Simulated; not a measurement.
All-electron card of FeAs2

```
CELL_PARAMETERS angstrom
5.30010 0.00000 0.00000
0.00000 5.98380 0.00000
0.00000 0.00000 2.88210
ATOMIC_POSITIONS crystal
Fe 0.00000 0.00000 0.00000
Fe 0.50000 0.50000 0.50000
As 0.17600 0.36250 0.00000
As 0.82400 0.63750 0.00000
As 0.67600 0.13750 0.50000
As 0.32400 0.86250 0.50000
```

Atom numbers follow the list: Fe1, Fe2, As3, As4, As5, As6.

The cell is COD entry 9012340, as deposited and not checked against the literature; nothing was relaxed.

Levels of theory: DFT, PBE, all-electron LAPW, scalar-relativistic; DFT, PBE, PAW with the program's default frozen-core files, scalar-relativistic.

For LAPW: a Γ-centred 6×5×11 k mesh, Fermi–Dirac smearing of 0.03 eV, basis error target 1 meV/atom, spin-polarised from start moments Fe1 3, Fe2 3 μB (the moments died away, and the run ended non-magnetic). PAW takes a cutoff of 420 eV at this cell. The runs share mesh, smearing and spin set-up. Values come from LAPW unless marked.

```json
{
  "Pressure at this cell": "0.35 GPa",
  "Band gap": "0.30 eV (so small a gap may close at points that the mesh and path miss)",
  "Stress xx, yy, zz (compression positive)": "0.24, 0.65, 0.17 GPa",
  "Largest force": "0.00554 Ha/bohr on As4",
  "Smallest direct gap on the path": "0.62 eV",
  "Löwdin charges (with 0.49 e of the cell spilling out of the atomic basis, so their sizes and signs hang on that basis)": "Fe1 0.41, As3 -0.08 e",
  "Bader charges (from the PAW run)": "Fe1 +0.23, As3 -0.11 e",
  "Volume per atom": "15.23 Å³"
}
```

Cost: of two timed runs behind this (inputs of 6 atoms), the shorter needed 72 s of wall time and the longer 6.1 min, on 2 threads (processor not recorded). The program was a development build.
